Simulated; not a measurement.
CdF2: the effect of functional

CdF2:

```xyz
3
Lattice="0.0000 2.7118 2.7118 2.7118 0.0000 2.7118 2.7118 2.7118 0.0000" Properties=species:S:1:pos:R:3 pbc="T T T"
Cd    0.0000    0.0000    0.0000
F     4.0678    4.0678    4.0678
F     1.3559    1.3559    1.3559
```

The cell isn't the ideal one: volume scaled by 1.02.

Alike in all runs:

| Item | Value |
| --- | --- |
| Program | unnamed code |
| Task | single point |
| Potentials or basis | all-electron LAPW, scalar-relativistic |
| Basis error allowed | 0.002 eV/atom |
| k mesh | 9 × 9 × 9 |
| Occupations | fermi-dirac, width 0.05 eV |
| Spin | no spin polarisation |

| functional | cutoff | gap on the mesh (eV) | pressure (GPa) |
| --- | --- | --- | --- |
| LDA | 288 eV (chosen from the basis error) | 2.76 | -7.5 |
| PBEsol | 288 eV (chosen from the basis error) | 2.89 | -2.3 |
| r2SCAN | 289 eV (chosen from the basis error) | ? | ? |

Problem. What does the run with functional r2SCAN give?

Solution. gap on the mesh 3.75 eV; pressure -2.2 GPa.

Caveats: an odd mesh through Γ misses points on the zone boundary, where band edges often lie.

The runs don't all hold the same shells in valence.

Wall-clock times with 3 atoms in the input: LDA single point, 5.7 s; PBEsol single point, 6.6 s; r2SCAN single point, 8.2 s. They ran on 2 threads of Arm Neoverse V1. The times give a sense of scale, and aren't a controlled comparison. The hosts were shared, so the times are rough. The program was a development build.
